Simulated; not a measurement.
**Debugging a calculation of Co3Si**

The input below was meant for crystalline Co3Si, with PBE, plane waves and PAW.

```yaml
crystal:
  lattice:
    - [4.976470242, 0.0, 0.0]
    - [-2.488235121, 4.3097496507, 0.0]
    - [0.0, 0.0, 3.972794]
  atoms:
    - { symbol: Co, position: [0.167472, 0.334944, 0.75], spin: 1.12 }
    - { symbol: Co, position: [0.665056, 0.832528, 0.75], spin: 1.12 }
    - { symbol: Co, position: [0.167472, 0.832528, 0.75], spin: 1.12 }
    - { symbol: Co, position: [0.832528, 0.665056, 0.25], spin: 1.12 }
    - { symbol: Co, position: [0.334944, 0.167472, 0.25], spin: 1.12 }
    - { symbol: Co, position: [0.832528, 0.167472, 0.25], spin: 1.12 }
    - { symbol: Si, position: [0.6666666667, 0.3333333333, 0.75] }
    - { symbol: Si, position: [0.3333333333, 0.6666666667, 0.25] }
basis:
  ecutwfc: 420
kpoints:
  mp_grid: { grid: [12, 12, 10] }
hamiltonian:
  xc: pbe
scf:
  occupations: { method: gaussian, width: 0.1 }
  max_iter: 2
  convergence: { accept_max_iter: true }
  initial_density: { chi_scale: 0, normalization: atom }
output:
  forces: true
  stress: true
  eigenvalues: true
  populations: true
magnetization:
  spin_polarized: true
```

Command:

```bash
dft run input.yaml --threads 2 --pin off --max-ram 5120MiB --backend cpu --events-out ev --progress --plain --runs-dir out
```

The program printed (HF is the Harris–Foulkes energy, dr2 the density residual in eV):

```text
Warning: output.stress: scf.convergence.accept_max_iter lets an SCF close with its threshold on dr2 unmet. What such a close leaves in the stress no threshold then bounds, and a free energy that looks settled does not show it. To mend it, remove scf.convergence.accept_max_iter
Pseudopotential: Co, paw, valence charge 17, recommended cutoff 420 eV (normal)
Pseudopotential: Si, paw, valence charge 4, recommended cutoff 420 eV (normal)
Crystal: 8 atoms, lattice volume = 85.206 Å³
Basis set: ecut = 420 eV, 1675 PW (Γ), exchange–correlation on 72×72×54 points (8 copies of the dense FFT grid, shifted against one another)
Bands: 71, of which v1, the nominal top of the filled ones, is band 55 counted from 1 (54 counted from 0)
Symmetry: 24 space group operations
Space group: P63/mmc (ITA 194), of the structure as read, at distance tolerance 4.4e-5 Å
k-points: 114 of 1440
Initial density: superposition of atomic densities
Starting moments: Σ|m| = 6.72 μB on 6 of 8 sites
SCF iter   1: HF=-32025.861765 eV  Δρ=7.53e-2 (↑3.74e-2 ↓7.53e-2) dr2=6.08e0  dr2_m=3.27e-1  M=6.502 μB ∫|m|=6.970 μB
spin=Collinear: Kerker preconditioning applied to the charge; magnetization (m = ρ↑ − ρ↓) channel mixes plain (no charge-response kernel on spin).
SCF iter   2: F=-32024.525239 eV  HF=-32032.009456 eV  Δρ=5.70e-2 (↑4.80e-2 ↓5.70e-2) dr2=7.89e0  dr2_m=5.90e-2  M=5.488 μB ∫|m|=6.053 μB
stopped at the declared iteration budget: scf.max_iter = 2 spent with dr2 = 7.9e0 eV against the standard gate 1.0e-7 eV (scf.convergence.accept_max_iter; the run is reported unconverged — every observable carries the unconverged density's error)
SCF 1 stopped at its iteration budget after 2 iterations (unconverged): F = -32024.525239 eV  dr2 = 7.89e0
SCF stopped at the declared iteration budget after 2 iterations (unconverged)
Magnetization: 5.4883 μB (57.7442 up, 52.2558 down)
Absolute magnetization: 6.0533 μB (∫|ρ↑−ρ↓|, with the PAW one-centre terms)
Per-site moments (μB) at R_I (Å): [(0.9573, 1.0095), (0.9573, 1.0095), (0.9573, 1.0095), (0.9573, 1.0095), (0.9573, 1.0095), (0.9573, 1.0095), (-0.0556, 1.0095), (-0.0556, 1.0095)]
Free energy (F): -32024.525239 eV
E sigma→0 (E₀):  -32024.488459 eV
Entropy (-TS):   -0.073560 eV (-9.195 meV/atom)
Fermi energy:    17.400556 eV
--- Forces (eV/Å), atoms counted from 1 ---
  atom   1  Co     0.00000000    -0.48414739    -0.00000000
  atom   2  Co     0.41928394     0.24207369     0.00000000
  atom   3  Co    -0.41928394     0.24207369     0.00000000
  atom   4  Co    -0.00000000     0.48414739     0.00000000
  atom   5  Co    -0.41928394    -0.24207369    -0.00000000
  atom   6  Co     0.41928394    -0.24207369    -0.00000000
  atom   7  Si     0.00000000     0.00000000    -0.00000000
  atom   8  Si    -0.00000000    -0.00000000     0.00000000
--- Stress (GPa, compression-positive) ---
       14.125094      -0.000000      -0.000000
       -0.000000      14.125094       0.000000
       -0.000000       0.000000      15.199692
  P = ⅓ Tr σ = 14.4833 GPa (144.833 kbar)
```

**Question.** Which fault does the input hold?
A. An atom left out of the cell, with fixed occupations
B. No spin polarisation on a magnet
C. An unconverged density accepted at the iteration limit
D. A relaxation cut at too few steps
E. Plain mixing at a large step in a long cell

**Answer.** C. The numbers come from a density that isn't self-consistent. The cure is a higher limit and no acceptance.

Mended input, as a difference (which also takes the starting density and starting moments of the reference run):

```diff
 crystal:
   atoms:
-    - { symbol: Co, position: [0.167472, 0.334944, 0.75], spin: 1.12 }
-    - { symbol: Co, position: [0.665056, 0.832528, 0.75], spin: 1.12 }
-    - { symbol: Co, position: [0.167472, 0.832528, 0.75], spin: 1.12 }
-    - { symbol: Co, position: [0.832528, 0.665056, 0.25], spin: 1.12 }
-    - { symbol: Co, position: [0.334944, 0.167472, 0.25], spin: 1.12 }
-    - { symbol: Co, position: [0.832528, 0.167472, 0.25], spin: 1.12 }
+    - { symbol: Co, position: [0.167472, 0.334944, 0.75], spin: 1.14 }
+    - { symbol: Co, position: [0.665056, 0.832528, 0.75], spin: 1.14 }
+    - { symbol: Co, position: [0.167472, 0.832528, 0.75], spin: 1.14 }
+    - { symbol: Co, position: [0.832528, 0.665056, 0.25], spin: 1.14 }
+    - { symbol: Co, position: [0.334944, 0.167472, 0.25], spin: 1.14 }
+    - { symbol: Co, position: [0.832528, 0.167472, 0.25], spin: 1.14 }
 scf:
-  max_iter: 2
-  convergence: { accept_max_iter: true }
-  initial_density: { chi_scale: 0, normalization: atom }
```

The mended run converges, with a pressure of 0.83 GPa, a largest force of 0.143 eV/Å, no gap, site moments (μB) Co +1.02 (×6), Si -0.07 (×2).

Time of the mended run: 3.2 min on 2 threads of AMD EPYC (Zen 3) (shared host), peak memory 1.2 GiB.